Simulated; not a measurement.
Cr:

```
Cr
1.0
     2.71400    0.00000    0.00000
    -1.35700    2.35039    0.00000
     0.00000    0.00000    4.41000
Cr
2
Cartesian
  1.3570 0.7835 3.3075
  0.0000 1.5669 1.1025
```

This isn't the form of Cr at room conditions, which is bcc.

| Quantity | Value |
| --- | --- |
| Program | unnamed code |
| Task | single point |
| Functional | PBEsol |
| Potentials or basis | built-in PAW |
| Cutoff | 420 eV (not typed: the program's choice for these potentials) |
| k mesh | 11 × 11 × 6 |
| Occupations | fermi-dirac, width 0.05 eV |
| Spin | collinear spin, ferromagnetic start |
| Starting moments | [3.0, 3.0] μB |

On this cell: pressure -32.1 GPa; largest force under 0.003 eV/Å; net moment 1.64 μB per cell; site moments Cr +0.75 μB; band gap on the k mesh none (metal or under the smearing width).

The same run follows on a disturbed copy (atoms moved at random, drawn with an rms of 0.05 Å):

```
CELL_PARAMETERS angstrom
2.71400 0.00000 0.00000
-1.35700 2.35039 0.00000
0.00000 0.00000 4.41000
ATOMIC_POSITIONS crystal
Cr 0.67792 0.33401 0.74410
Cr 0.33027 0.66015 0.25463
```

Problem. What does the disturbed cell give?

Solution. The energy (extrapolated to zero smearing) moves by +1.0 meV/atom; pressure -31.7 GPa; largest force 0.128 eV/Å; net moment 1.73 μB per cell; site moments Cr +0.79 μB; band gap on the k mesh none (metal or under the smearing width).

Forces in eV/Å, atoms in the order of the input:
```
Cr   0.034  0.020  0.122
Cr  -0.034 -0.020 -0.122
```

Stress tensor (GPa, compression positive):
```
-32.85   0.47   0.04
  0.47 -33.39   0.03
  0.04   0.03 -29.01
```

Caveats: the PAW data sets come from PBE, with cores solved anew for the run's functional, which leaves a small shift of forces and pressure; the pressure on the cell as given is tens of GPa (some runs); the cell as given lies far from equilibrium (some runs).

Time and hardware: of two timed runs behind this (PBEsol single point; inputs of 2 atoms), the shorter took 4.7 s of wall time and the longer 75 s, on one thread of Intel Xeon at 2.3 GHz. Launch command: `dft run input.yaml --threads 1 --pin off --max-ram 3584MiB --backend cpu --events-out ev --progress --plain --runs-dir out`. The hosts were shared, so the times are rough. The program was a development build.
